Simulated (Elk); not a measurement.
# Where the states of Nb$_{3}$Si lie

```cif
data_structure
_symmetry_space_group_name_H-M 'Pm-3m'
_symmetry_Int_Tables_number 221
_cell_length_a 4.0839
_cell_length_b 4.0839
_cell_length_c 4.0839
_cell_angle_alpha 90.000
_cell_angle_beta 90.000
_cell_angle_gamma 90.000
_cell_volume 68.11
loop_
_atom_site_label
_atom_site_type_symbol
_atom_site_symmetry_multiplicity
_atom_site_Wyckoff_symbol
_atom_site_fract_x
_atom_site_fract_y
_atom_site_fract_z
_atom_site_occupancy
Nb1 Nb 3 c 0.00000 0.50000 0.50000 1
Si1 Si 1 a 0.00000 0.00000 0.00000 1
```

The runs use the primitive cell with vectors (4.084, 0.000, 0.000), (0.000, 4.084, 0.000), (0.000, 0.000, 4.084) Å, to which the k mesh refers.

The cell is the one relaxed in the Materials Project (mp-1004), not relaxed further here; entries there can be hypothetical.

Spin polarisation is left out, and whether a magnetic state lies lower isn't shown here.

The calculation used DFT, PBE, all-electron APW+lo, Dirac cores, scalar-relativistic bands (Elk 11.2.3 with local patches).

The runs use a Γ-centred 7×7×7 k mesh, Fermi–Dirac smearing of 0.0544 eV, R·Kmax = 8 on the mean sphere radius, lmax = 10, no spin polarisation; Elk's stock basis has no local orbital for empty d or f shells, so empty levels can lie too high; no run of a second program bears this one out, and levels, gaps and moments can depend on Elk's basis and start.

States per eV and cell, averaged over 0.6 eV, from -9.6 to 5.9 eV, with energies (bin centres) from the Fermi level; empty bins are left out. The partial columns, the largest 3 alone, are parts inside the muffin-tin spheres by angular momentum, or the part between the spheres (interstitial), summed over atoms of an element.

```csv
E (eV),total,Nb d,interstitial,Si p
-9.4,0.10,0.00,0.05,0.00
-8.8,0.46,0.01,0.23,0.00
-8.2,1.78,0.11,0.82,0.00
-7.6,1.12,0.08,0.50,0.00
-5.3,0.12,0.02,0.07,0.02
-4.8,1.41,0.25,0.72,0.17
-4.2,2.16,0.44,1.08,0.26
-3.6,2.95,0.84,1.39,0.35
-3.0,4.38,1.70,1.86,0.48
-2.4,3.21,1.52,1.23,0.19
-1.9,3.77,2.13,1.25,0.11
-1.3,3.36,1.99,1.06,0.05
-0.7,3.43,1.98,1.04,0.13
-0.1,5.27,3.11,1.56,0.18
0.5,1.43,0.88,0.41,0.02
1.0,2.31,1.57,0.56,0.01
1.6,4.54,3.11,1.06,0.03
2.2,5.81,3.98,1.29,0.04
2.8,4.78,3.63,0.85,0.02
3.3,2.38,1.91,0.34,0.02
3.9,1.82,1.27,0.30,0.03
4.5,2.97,1.84,0.57,0.19
5.1,5.14,3.25,0.93,0.41
5.7,4.07,2.21,0.91,0.37
```

(1) Which of the resolved shells contributes most within 0.3 eV of the Fermi level?

(2) Where is the centre of the filled Nb d states between -15 eV and the top of the filled states?

Results:

(1) Nb d, with 59 % of all states there; Nb p follows with 5 %.

(2) -1.85 eV from the Fermi level.

Timing: the Elk run behind this (4 atoms in its input) took 82 s on one thread of Intel Xeon 6975P-C (Granite Rapids). The command was `OMP_NUM_THREADS=1 elk`. The host was shared with other jobs, which can slow a run.
